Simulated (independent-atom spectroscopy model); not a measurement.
Simulated for a thin foil from relativistic binary-encounter-Bethe cross sections with tabulated yields, Coster-Kronig feeding and branching; no absorption or detector response. Only a fixed set of main lines is modelled (Kα, Kβ; from Sc Lℓ, Lη, Lα, Lβ1-4,6,15, Lγ1-3; from Gd Mα and Mβ, which are rough), and Siegbahn partners within 80 eV are merged at their weighted mean. Lines under 0.5 % are left out. Conditions: 100 keV beam, spectrum up to 10 keV.

Question: Every element of the compound shows at least one peak. Which elements are present, and in what ratio?

| energy (keV) | relative intensity |
| --- | --- |
| 1.037 | 3.3 |
| 1.068 | 1.2 |
| 1.188 | 66.9 |
| 1.219 | 28.3 |
| 1.291 | 3.7 |
| 1.348 | 72.3 |
| 1.388 | 25.6 |
| 2.121 | 100.0 |
| 2.203 | 53.6 |
| 5.943 | 2.4 |
| 6.716 | 56.4 |
| 6.790 | 0.64 |
| 7.471 | 4.7 |
| 7.526 | 24.6 |
| 7.635 | 0.57 |
| 7.653 | 6.4 |
| 7.910 | 9.6 |
| 8.494 | 2.9 |
| 8.757 | 4.3 |
| 9.072 | 2.7 |
| 9.628 | 5.8 |
| 9.713 | 51.0 |
| 9.876 | 47.7 |

In this model the signal per atom, relative to the largest, is 0.669 for the peak at 1.188, 0.723 for the peak at 1.348, 1.00 for the peak at 2.121.

Answer: HoGeAu. Assignments: 1.037 Ge Lℓ, 1.068 Ge Lη, 1.188 Ge Lα1,2, 1.219 Ge Lβ1, 1.291 Ge Lβ3,4, 1.348 Ho Mα1,2, 1.388 Ho Mβ, 2.121 Au Mα1,2, 2.203 Au Mβ, 5.943 Ho Lℓ, 6.716 Ho Lα1,2, 6.790 Ho Lη, 7.471 Ho Lβ4, 7.526 Ho Lβ1, 7.635 Ho Lβ6, 7.653 Ho Lβ3, 7.910 Ho Lβ2,15, 8.494 Au Lℓ, 8.757 Ho Lγ1, 9.072 Ho Lγ2,3, 9.628 Au Lα2, 9.713 Au Lα1, 9.876 Ge Kα1,2. Intensity over signal per atom gives Ge 66.9/0.669 ≈ 100, Ho 72.3/0.723 ≈ 100, Au 100.0/1.00 ≈ 100, in the ratio 1 : 1 : 1.
